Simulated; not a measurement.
**SiNi3 under changes of volume**

One of the cells (11.090 Å³/atom); the others are scaled copies at fixed shape and fractional positions:

```
Ni Si
1.0
     1.29280    0.74640    7.66199
    -1.29280    0.74640    7.66199
     0.00000   -1.49280    7.66199
Ni Si
3 1
Direct
  0.25473 0.25473 0.25473
  0.50000 0.50000 0.50000
  0.74527 0.74527 0.74527
  0.00000 0.00000 0.00000
```

The cell comes from a database or a generator and needn't be the stable form of this composition.

- Program: an electronic-structure code
- Functional: LDA
- Potentials or basis: built-in PAW
- Cutoff: 420 eV (not typed: the program's choice for these potentials)
- k mesh: 12 × 12 × 12
- Occupations: fermi-dirac, width 0.05 eV
- Spin: collinear spin, ferromagnetic start
- Starting moments: [1.0, 1.0, 1.0, 0.0] μB

```csv
volume (Å³/atom),energy over the lowest point (meV/atom),pressure (GPa),moment (μB per cell),largest force (eV/Å)
10.425,0.00,-0.1,0.00,0.099
10.647,3.60,-4.8,0.00,0.026
10.868,13.26,-8.9,0.00,0.043
11.090,?,?,?,?
11.312,47.87,-15.7,0.32,0.165
11.534,71.62,-18.5,0.41,0.217
11.756,99.04,-20.9,0.47,0.264
```

Q: What does the run at 11.090 Å³/atom give?

A: Energy over the lowest point 28.25 meV/atom; pressure -12.5 GPa; moment 0.20 μB per cell; largest force 0.107 eV/Å.

Worked out: A Birch-Murnaghan fit of order 3 (a polynomial in V^(-2/3)) to the other rows has its minimum at 10.41 Å³/atom, just outside them, with B0 = V·E''(V) = 233 GPa and B' = 5.0 at fixed shape and positions, which overstates the stiffness. It gives 28.21 meV/atom at 11.090 Å³/atom, against the run's 28.25, and -dE/dV = -12.6 GPa, against -12.5. A parabola through the other rows of the moment, of slope 0.41 μB per Å³/atom there, gives 0.16 μB, against the run's 0.20.

Energies are extrapolated to zero smearing.

Caveats: the PAW data sets come from PBE, with cores solved anew for the run's functional, which leaves a small shift of forces and pressure; the starting moments weren't kept (some runs).

Cost: 7 timed runs behind this (LDA single point; inputs of 4 atoms) needed 22 to 51 s of wall time each (median 25 s), on 2 threads of AMD EPYC 7R13 (Zen 3). Launch command: `dft run input.yaml --threads 2 --pin off --max-ram 5632MiB --backend cpu --events-out ev --progress --plain --runs-dir out`. The hosts were shared with other jobs. The program was a development build.
